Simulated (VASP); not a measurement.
**GaP: relaxation of cell and atoms with vdW-DF-cx**

Crystal: GaP.

```
CELL_PARAMETERS angstrom
3.84172 0.00000 0.00000
-1.92086 3.32703 0.00000
0.00000 0.00000 6.33293
ATOMIC_POSITIONS crystal
Ga 0.33333 0.66667 0.00005
Ga 0.66667 0.33333 0.50005
P 0.33333 0.66667 0.37395
P 0.66667 0.33333 0.87395
```

Measurements of this composition are mostly on another form, of space group No. 216.

```
Program                : VASP 6.6.1
Task                   : relaxation of cell and atoms
Functional             : vdW-DF-cx
Potentials or basis    : VASP PAW PBE potentials, release 64 (Ga_d, P)
Cutoff                 : 600 eV
k mesh                 : 8 × 8 × 4
Occupations            : fermi-dirac, width 0.05 eV
Spin                   : no spin polarisation
Further INCAR settings : ALGO = Normal; EDIFF = 1e-07; IBRION = 2; EDIFFG = -0.005; NSW = 40; ISIF = 3
```

```yaml
Relaxed_volume: 20.22 Å³/atom
Relaxed_cell: a = 3.840 Å, b = 3.840 Å, c = 6.334 Å, α = 90.00°, β = 90.00°, γ = 120.00°
Space_group_after_relaxing_to_0.05_Å: P6_3mc (No. 186)
Energy_gained_by_relaxing: 0.0 meV/atom
Ionic_steps: 4
Pressure_after_relaxing: 0.0 GPa
Band_gap_on_the_k_mesh: 1.33 eV, direct
```

Final structure:
```xyz
4
Lattice="3.8397 0.0000 0.0000 -1.9198 3.3253 0.0000 0.0000 0.0000 6.3345" Properties=species:S:1:pos:R:3 pbc="T T T"
Ga    0.0000    2.2168    0.0010
Ga    1.9198    1.1084    3.1682
P     0.0000    2.2168    2.3681
P     1.9198    1.1084    5.5353
```

Levels at points of the mesh, in eV from the valence-band top:
```
           k point  band 16  band 17  band 18  band 19  band 20  band 21
(0.00, 0.00, 0.00)    -0.19     0.00     0.00     1.33     1.80     3.60
(0.50, 0.00, 0.00)    -2.77    -2.51    -1.22     1.46     2.83     3.73
(0.00, 0.00, 0.50)    -0.71    -0.71    -0.71     2.11     2.11     4.37
(0.50, 0.00, 0.50)    -2.21    -2.12    -2.12     1.62     1.62     2.99
```

Wall time 3.2 min on 1 thread of AMD EPYC 9R45 (Zen 5), with other jobs on the host, peak memory 0.52 GiB.

Caveat: the PAW data sets were made with another functional, which shifts forces and pressure a little. A k mesh can miss the band edges.
